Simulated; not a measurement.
# AgI: changes ranked by their effect on the pressure

```yaml
crystal:
  lattice:
    - [0.00000, 3.23650, 3.23650]
    - [3.23650, 0.00000, 3.23650]
    - [3.23650, 3.23650, 0.00000]
  atoms:
    - { symbol: Ag, position: [0.00000, 0.00000, 0.00000] }
    - { symbol: I, position: [0.75000, 0.75000, 0.75000] }
```

Atoms are numbered in the order listed.

The cell is COD entry 9008829, as deposited and not checked against the literature; nothing was relaxed. It differs from other determinations.

All numbers below come from an electronic-structure code, DFT, PBE, all-electron LAPW, scalar-relativistic.

Settings: a Γ-centred 7×7×7 k mesh, Fermi–Dirac smearing of 0.03 eV, basis error target 1 meV/atom, no spin polarisation.

Spin–orbit coupling is off unless a change turns it on.

In this reference run the pressure is 2.2 GPa (positive in compression). Each change below is made alone, on the same k mesh, with fractional coordinates held unless an atom is moved; x, y and z are the Cartesian axes.

(1) One change shifts the pressure by +1.7 GPa. Which?
A. x and y strained by -2 %, z held
B. atom 2 (I) moved by (0.0566, 0.0566, 0.0000) Å
C. volume scaled by 0.98
D. volume scaled by 1.02

Answers

(1) A. The others give: volume scaled by 1.02, -0.7 GPa; volume scaled by 0.98, +0.8 GPa; atom 2 (I) moved by (0.0566, 0.0566, 0.0000) Å, +0.1 GPa.

Timing: 5 timed runs behind this (inputs of 2 atoms) needed 11 to 43 s of wall time each (median 18 s), on one thread (processor not recorded). The program was a development build.
